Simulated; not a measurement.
# Ti2Ag (I4/mmm): further runs

Runs on Ti2Ag. Level: LDA. Tasks: single point, equation of state.

Everything below comes from runs of the program. Logs are shortened: lines on timing, memory, paths and dates and some standing lists are left out, and cuts for length are marked.

## 1. The crystal as given

Symmetry: I4/mmm, No. 139, tetragonal system. Conventional cell: a = 2.945 Å, b = 2.945 Å, c = 11.824 Å, α = 90.00°, β = 90.00°, γ = 90.00°. Ag (site symmetry 4/mmm) has 8 Ti at 2.91 Å and 4 Ag at 2.95 Å as nearest neighbours. Around Ti (site symmetry 4mm) lie 8 Ti at 2.79 to 2.95 Å and 4 Ag at 2.91 Å.

The cell comes from a database or a generator and needn't be the stable form of this composition.

## 2. Single point, LDA, 16.07 Å³/atom (volume scaled by 0.94)

Contents of input.yaml:

```yaml
crystal:
  lattice:
    - [-1.4426013148, 1.4426013148, 5.7912718048]
    - [1.4426013148, -1.4426013148, 5.7912718048]
    - [1.4426013148, 1.4426013148, -5.7912718048]
  atoms:
    - { symbol: Ag, position: [0.0, 0.0, 0.0] }
    - { symbol: Ti, position: [0.67151062, 0.67151062, 0.0] }
    - { symbol: Ti, position: [0.32848938, 0.32848938, 0.0] }
kpoints:
  mp_grid: { grid: [13, 13, 13] }
scf:
  occupations: { method: fermi_dirac, width: 0.05 }
hamiltonian:
  xc: lda
  pseudopotentials: { kind: all_electron, lapw: { basis_error: 0.002 } }
output:
  forces: true
  stress: true
  eigenvalues: true
```

Potentials or basis: all-electron LAPW, scalar-relativistic.

The run is started by

```console
$ dft run input.yaml --threads 2 --pin off --max-ram 8192MiB --backend cpu --events-out ev --progress --plain --runs-dir out
```

The program printed:

```text
Warning: RAYON_NUM_THREADS=2 ignored (pool sized by the plan → 2); use --threads N
LAPW: plane waves up to 7.726 Å⁻¹, error target 2.0e-3 eV per atom; small_component_spin mean_spin; Ti in spheres of 1.366 Å, 12 of its electrons in bands, Dirac shells []; Ag in spheres of 1.432 Å, 19 of its electrons in bands, Dirac shells [] (how accurate: hamiltonian.pseudopotentials.lapw.basis_error, Limitations)
Engine: dft, x86_64-unknown-linux-gnu
Pseudopotentials: kind: all_electron
Pseudopotential: Ag, LAPW, valence charge 19, lapw/all_electron/scalar/gaussian/Ag, Koelling and Harmon's equation, gaussian nucleus
Pseudopotential: Ti, LAPW, valence charge 12, lapw/all_electron/scalar/gaussian/Ti, Koelling and Harmon's equation, gaussian nucleus
Functional definition: SPW92
  exchange = slater_x
  correlation = pw_c
Crystal: 3 atoms, lattice volume = 48.209 Å³
Basis set: ecut = 227.44523051685303 eV, 387 PW (Γ), FFT grids on a1+a3, a2+a3, a3, exchange–correlation at level 2
Bands: 26, of which v1, the nominal top of the filled ones, is band 22 counted from 1 (21 counted from 0)
Symmetry: 16 space group operations
Space group: I4/mmm (ITA 139), of the structure as read, at distance tolerance 3.6e-5 Å
k-points: 196 of 2197
Non-local potential: Ag, projectors of the file, none
Non-local potential: Ti, projectors of the file, none
Initial density: superposition of atomic densities (chi_scale 0.1, normalization cell, long waves kept (reshape's long-wave potential 0.03 eV rms))
Initial wavefunctions: plane waves of lowest kinetic energy (no species holds an atomic orbital)
Functional: x = slater, c = lda
iter 1 solved again at ethr=3.61e-2 eV; its pass at ethr=1.00e-1 eV (dr2=1.55e1 eV) is discarded
SCF iter   1: F=—  HF=-190895.920620 eV  |F-HF|=—  |Δ(HF+E_count)|=         —  Δρ=7.54e-2  dr2=1.55e1  ethr=3.61e-2  ⟨swp⟩=2.0  Hψ=38423  notcnv=0
preconditioner: auto → Kerker (q_TF=auto, 2.677 Å⁻¹)  [metal: Δε(μ)=0.003 eV  Ē_g=3.568 eV  σ=0.050 eV  W_gap=0.02  n_scr=12 (ndim 8)  ℏωp=23.3 eV  f_vac=0.000  D(μ)=3.30/eV (n_scr^D=42)]
iter 2 solved again at ethr=2.06e-3 eV; its pass at ethr=3.61e-2 eV (dr2=8.86e-1 eV) is discarded
SCF iter   2: F=—  HF=-190895.809583 eV  |F-HF|=—  |Δ(HF+E_count)|=   1.11e-1  Δρ=3.75e-2  dr2=8.87e-1  ethr=2.06e-3  ⟨swp⟩=2.0  Hψ=27720  notcnv=0
SCF iter   3: F=—  HF=-190892.812149 eV  |F-HF|=—  |Δ(HF+E_count)|=    3.00e0  Δρ=2.21e-2  dr2=1.28e0  ethr=2.06e-3  ⟨swp⟩=3.0  Hψ=18089  notcnv=0
SCF iter   4: F=—  HF=-190892.690636 eV  |F-HF|=—  |Δ(HF+E_count)|=         —  Δρ=1.68e-2  dr2=8.83e-1  ethr=2.06e-3  ⟨swp⟩=2.0  Hψ=16660  notcnv=0
the basis was enlarged: its passes take 208.8 KiB over the memory plan, 2 of 2 planned eigensolver slots
SCF iter   5: F=—  HF=-190892.466576 eV  |F-HF|=—  |Δ(HF+E_count)|=   2.24e-1  Δρ=3.64e-3  dr2=2.11e-2  ethr=2.05e-3  ⟨swp⟩=2.0  Hψ=16661  notcnv=0
SCF iter   6: F=—  HF=-190892.462919 eV  |F-HF|=—  |Δ(HF+E_count)|=   3.66e-3  Δρ=1.88e-3  dr2=5.71e-3  ethr=4.90e-5  ⟨swp⟩=3.0  Hψ=16945  notcnv=0
SCF iter   7: F=—  HF=-190892.460247 eV  |F-HF|=—  |Δ(HF+E_count)|=   2.67e-3  Δρ=8.00e-4  dr2=7.23e-4  ethr=1.33e-5  ⟨swp⟩=2.0  Hψ=15916  notcnv=0
SCF iter   8: F=—  HF=-190892.459712 eV  |F-HF|=—  |Δ(HF+E_count)|=   5.35e-4  Δρ=2.78e-4  dr2=6.63e-5  ethr=1.68e-6  ⟨swp⟩=2.2  Hψ=15954  notcnv=0
SCF iter   9: F=—  HF=-190892.459685 eV  |F-HF|=—  |Δ(HF+E_count)|=   2.71e-5  Δρ=1.37e-4  dr2=3.31e-5  ethr=1.54e-7  ⟨swp⟩=3.0  Hψ=16218  notcnv=0
SCF iter  10: F=—  HF=-190892.459675 eV  |F-HF|=—  |Δ(HF+E_count)|=   1.02e-5  Δρ=5.69e-5  dr2=5.00e-6  ethr=7.69e-8  ⟨swp⟩=2.0  Hψ=15921  notcnv=0
SCF iter  11: F=—  HF=-190892.459673 eV  |F-HF|=—  |Δ(HF+E_count)|=   1.86e-6  Δρ=1.45e-5  dr2=2.73e-7  ethr=1.16e-8  ⟨swp⟩=2.0  Hψ=15921  notcnv=0
SCF iter  12: F=-190892.459673 eV  HF=-190892.459673 eV  |F-HF|=2.82e-8  |Δ(HF+E_count)|=   6.57e-8  Δρ=5.36e-6  dr2=3.01e-8  ethr=6.36e-10  ⟨swp⟩=2.0  Hψ=15921  notcnv=0
SCF 1 converged in 12 iterations: F = -190892.459673 eV  dr2 = 3.01e-8
SCF converged after 12 iterations
Free energy (F): -190892.459673 eV
Harris-Foulkes:  -190892.459673 eV  (|F-HF|=2.82e-8)
Internal energy: -190892.442282 eV  (E = F + TS)
E sigma→0 (E₀):  -190892.450978 eV
Entropy (-TS):   -0.017391 eV (-5.797 meV/atom)
Fermi energy:    16.661043 eV
--- Per-component energies (eV) ---
  E_band       = -494.158566
  E_kinetic    = 197859.325564
  E_xc         = -6128.702248
  E_electrostatic = -382623.065598  (all electrons and nuclei)
  E_smearing   = -0.017391  (= −TS)
  E_closure    = 0.000000  (closes the sum)
  E_atoms      = -190873.363068  (free atoms, spherical and without spin; not in F)
  Σ components = -190892.459673   (vs F -190892.459673, Δ=0.00e0)
  Basis errors (estimates in eV, not in F): energy 3.6e-4 per atom: plane waves 2.8e-4 (1.4e-4 summed), levels above the bands 1.4e-19, relativity 3.2e-9, radial functions 8.3e-5, core shells 6.2e-7; eigenvalues (radial functions only) 1.7e-6; not estimated: angular momenta, meshes, grids; target (lapw.basis_error) 2.0e-3; muffin-tin radii Ti 1.366 Å, Ag 1.432 Å
--- Forces (eV/Å), atoms counted from 1 ---
  atom   1  Ag     0.00000000    -0.00000000     0.00000000
  atom   2  Ti     0.00000000    -0.00000000    -0.09072023
  atom   3  Ti     0.00000000     0.00000000     0.09072023
  max |Σ_I F_I| component: 6.94e-18 eV/Å
--- Stress (GPa, compression-positive) ---
       -0.631950       0.000000      -0.000000
        0.000000      -0.631950      -0.000000
       -0.000000      -0.000000       0.486427
  P = ⅓ Tr σ = -0.2592 GPa (-2.592 kbar)
--- Band table (eV; the first three rows and the last of 196) ---
  k-point 0: bands = ["-75.9132", "-39.6307", "-39.5221", "-39.4026", "-39.4026", "-39.3736", "-16.3733", "-16.0361", "-16.0361", "-15.8959", "-15.7947", "-15.7947", "9.2230", "10.2385", "10.5450", "11.9180", "11.9180", "12.5114", "13.3743", "14.8970", "15.2702", "16.9702", "17.4419", "17.9178", "17.9178", "19.0140"]
  k-point 1: bands = ["-75.9126", "-39.6219", "-39.5172", "-39.4072", "-39.4060", "-39.3770", "-16.3663", "-16.0776", "-16.0609", "-15.8666", "-15.8240", "-15.8107", "9.4802", "10.3445", "10.6586", "11.7929", "11.8364", "12.4083", "13.6369", "15.0328", "15.2521", "17.0311", "17.1204", "17.8424", "18.4401", "18.5027"]
  k-point 2: bands = ["-75.9107", "-39.5974", "-39.5037", "-39.4200", "-39.4151", "-39.3864", "-16.3516", "-16.1440", "-16.1290", "-15.8986", "-15.8552", "-15.8329", "10.1972", "10.6587", "10.9409", "11.5190", "11.6263", "12.1417", "14.2885", "15.2254", "15.3742", "16.9678", "17.1884", "17.7020", "18.0490", "18.5331"]
  k-point 195: bands = ["-75.9129", "-39.6490", "-39.4628", "-39.4118", "-39.4047", "-39.4022", "-16.3589", "-16.0776", "-16.0302", "-15.8909", "-15.8157", "-15.7965", "9.8182", "10.2829", "10.9792", "11.3970", "11.9259", "12.0705", "12.4593", "15.1099", "15.4434", "16.8382", "17.6089", "17.6604", "18.5033", "18.8733"]
```

Run time: 33 s. Hardware: 2 threads of Intel Xeon Platinum 8488C (Sapphire Rapids), shared host; peak memory 0.8 GiB.

Results:

```yaml
Free_energy: -190892.4597 eV
Pressure: -0.3 GPa
Largest_force: 0.091 eV/Å
Band_gap_on_the_k_mesh: none (metal or under the smearing width)
```

## 3. Single point, LDA, 16.41 Å³/atom (volume scaled by 0.96)

input.yaml: that of step 2 with these lines changed.

```diff
@@ -2,5 +2,5 @@
   lattice:
-    - [-1.4426013148, 1.4426013148, 5.7912718048]
-    - [1.4426013148, -1.4426013148, 5.7912718048]
-    - [1.4426013148, 1.4426013148, -5.7912718048]
+    - [-1.4527608137, 1.4527608137, 5.8320567528]
+    - [1.4527608137, -1.4527608137, 5.8320567528]
+    - [1.4527608137, 1.4527608137, -5.8320567528]
   atoms:
```

Potentials or basis: all-electron LAPW, scalar-relativistic.

The run is started by

```console
$ dft run input.yaml --threads 2 --pin off --max-ram 8192MiB --backend cpu --events-out ev --progress --plain --runs-dir out
```

Wall time 35 s (2 threads of Intel Xeon Platinum 8488C (Sapphire Rapids), shared host); peak memory 0.8 GiB.

The run converged. Its results:

* Free energy: -190892.4490 eV
* Pressure: -3.0 GPa
* Largest force: 0.050 eV/Å
* Band gap on the k mesh: none (metal or under the smearing width)

## 4. Single point, LDA, 16.75 Å³/atom (volume scaled by 0.98)

input.yaml: that of step 3 with these lines changed.

```diff
@@ -2,5 +2,5 @@
   lattice:
-    - [-1.4527608137, 1.4527608137, 5.8320567528]
-    - [1.4527608137, -1.4527608137, 5.8320567528]
-    - [1.4527608137, 1.4527608137, -5.8320567528]
+    - [-1.4627801704, 1.4627801704, 5.8722791049]
+    - [1.4627801704, -1.4627801704, 5.8722791049]
+    - [1.4627801704, 1.4627801704, -5.8722791049]
   atoms:
```

The run is started by

```console
$ dft run input.yaml --threads 2 --pin off --max-ram 8192MiB --backend cpu --events-out ev --progress --plain --runs-dir out
```

Wall time 32 s (2 threads of Intel Xeon Platinum 8488C (Sapphire Rapids), shared host); peak memory 0.8 GiB.

The run converged. Its results:

| Item | Value |
| --- | --- |
| Free energy | -190892.4217 eV |
| Pressure | -5.5 GPa |
| Largest force | 0.009 eV/Å |
| Band gap on the k mesh | none (metal or under the smearing width) |

## 5. Single point, LDA, 17.10 Å³/atom

input.yaml: that of step 4 with these lines changed.

```diff
@@ -2,5 +2,5 @@
   lattice:
-    - [-1.4627801704, 1.4627801704, 5.8722791049]
-    - [1.4627801704, -1.4627801704, 5.8722791049]
-    - [1.4627801704, 1.4627801704, -5.8722791049]
+    - [-1.47266412, 1.47266412, 5.91195787]
+    - [1.47266412, -1.47266412, 5.91195787]
+    - [1.47266412, 1.47266412, -5.91195787]
   atoms:
```

The run is started by

```console
$ dft run input.yaml --threads 2 --pin off --max-ram 8192MiB --backend cpu --events-out ev --progress --plain --runs-dir out
```

Run time: 31 s. Hardware: 2 threads of Intel Xeon Platinum 8488C (Sapphire Rapids), shared host; peak memory 0.79 GiB.

It converged, with:

* Free energy: -190892.3794 eV
* Pressure: -7.7 GPa
* Largest force: 0.033 eV/Å
* Band gap on the k mesh: none (metal or under the smearing width)

## 6. Single point, LDA, 17.44 Å³/atom (volume scaled by 1.02)

input.yaml: that of step 5 with these lines changed.

```diff
@@ -2,5 +2,5 @@
   lattice:
-    - [-1.47266412, 1.47266412, 5.91195787]
-    - [1.47266412, -1.47266412, 5.91195787]
-    - [1.47266412, 1.47266412, -5.91195787]
+    - [-1.4824171467, 1.4824171467, 5.9511110499]
+    - [1.4824171467, -1.4824171467, 5.9511110499]
+    - [1.4824171467, 1.4824171467, -5.9511110499]
   atoms:
```

Potentials or basis: all-electron LAPW, scalar-relativistic.

The run is started by

```console
$ dft run input.yaml --threads 2 --pin off --max-ram 8192MiB --backend cpu --events-out ev --progress --plain --runs-dir out
```

Run time: 32 s. Hardware: 2 threads of Intel Xeon Platinum 8488C (Sapphire Rapids), shared host; peak memory 0.82 GiB.

Results (log left out):

```
Free energy            : -190892.3238 eV
Pressure               : -9.7 GPa
Largest force          : 0.074 eV/Å
Band gap on the k mesh : none (metal or under the smearing width)
```

## 7. Single point, LDA, 17.78 Å³/atom (volume scaled by 1.04)

input.yaml: that of step 6 with these lines changed.

```diff
@@ -2,5 +2,5 @@
   lattice:
-    - [-1.4824171467, 1.4824171467, 5.9511110499]
-    - [1.4824171467, -1.4824171467, 5.9511110499]
-    - [1.4824171467, 1.4824171467, -5.9511110499]
+    - [-1.4920435018, 1.4920435018, 5.989755711]
+    - [1.4920435018, -1.4920435018, 5.989755711]
+    - [1.4920435018, 1.4920435018, -5.989755711]
   atoms:
```

The run is started by

```console
$ dft run input.yaml --threads 2 --pin off --max-ram 8192MiB --backend cpu --events-out ev --progress --plain --runs-dir out
```

Run time: 31 s. Hardware: 2 threads of Intel Xeon Platinum 8488C (Sapphire Rapids), shared host; peak memory 0.81 GiB.

Results (log left out):

* Free energy: -190892.2563 eV
* Pressure: -11.4 GPa
* Largest force: 0.115 eV/Å
* Band gap on the k mesh: none (metal or under the smearing width)

## 8. Single point, LDA, 18.12 Å³/atom (volume scaled by 1.06)

input.yaml: that of step 7 with these lines changed.

```diff
@@ -2,5 +2,5 @@
   lattice:
-    - [-1.4920435018, 1.4920435018, 5.989755711]
-    - [1.4920435018, -1.4920435018, 5.989755711]
-    - [1.4920435018, 1.4920435018, -5.989755711]
+    - [-1.5015472199, 1.5015472199, 6.0279080499]
+    - [1.5015472199, -1.5015472199, 6.0279080499]
+    - [1.5015472199, 1.5015472199, -6.0279080499]
   atoms:
```

The run is started by

```console
$ dft run input.yaml --threads 2 --pin off --max-ram 8192MiB --backend cpu --events-out ev --progress --plain --runs-dir out
```

Wall time 29 s (2 threads of Intel Xeon Platinum 8488C (Sapphire Rapids), shared host); peak memory 0.81 GiB.

The run converged. Its results:

| Property | Result |
| --- | --- |
| Free energy | -190892.1782 eV |
| Pressure | -13.0 GPa |
| Largest force | 0.156 eV/Å |
| Band gap on the k mesh | none (metal or under the smearing width) |

## 9. Equation of state, LDA

Potentials or basis: all-electron LAPW, scalar-relativistic.

No new run: the results of the series are fitted here.

What came out:

```
Equilibrium volume                        : 16.04 Å³/atom (rough: see the caveat)
Bulk modulus at fixed shape and positions : 138 GPa (rough)
```

Energy against volume, from the lowest point:
```tsv
volume (Å³/atom)	energy (meV/atom)
16.070	0.00
16.412	3.55
16.753	12.67
17.095	26.77
17.437	45.28
17.779	67.78
18.121	93.82
```

Caveat: the minimum lies near or beyond the end of the volumes run; the cell was scaled at fixed shape and fractional positions, which overstates the stiffness of a crystal with free parameters, most of all of layers and chains.
